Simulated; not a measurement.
The system is TaRu.

```
CELL_PARAMETERS angstrom
3.18700 0.00000 0.00000
0.00000 3.18700 0.00000
0.00000 0.00000 3.18700
ATOMIC_POSITIONS crystal
Ta 0.50000 0.50000 0.50000
Ru 0.00000 0.00000 0.00000
```

Base run:

| Quantity | Value |
| --- | --- |
| Program | unnamed code |
| Functional | revPBE |
| Potentials or basis | built-in PAW |
| Cutoff | 420 eV (not typed: the program's choice for these potentials) |
| k mesh | 8 × 8 × 8 |
| Occupations | fermi-dirac, width 0.05 eV |
| Spin | no spin polarisation |

Its results: band gap on the k mesh none (metal or under the smearing width); pressure -0.1 GPa.

The run is repeated on the same cell with these changes: functional from revPBE to RPBE. What comes out?

Band gap on the k mesh none (metal or under the smearing width); pressure 1.0 GPa.

Caveats: spin-orbit coupling is left out, which moves the levels of the heavy elements; the PAW data sets come from PBE, with cores solved anew for the run's functional, which leaves a small shift of forces and pressure.

Wall time of the runs with 2 atoms in the input: revPBE band structure, 1.6 s; RPBE band structure, 1.7 s. They ran on 2 threads of Arm Neoverse V1. Each time covers all that its run computed. The hosts were shared, and the program was a development build.
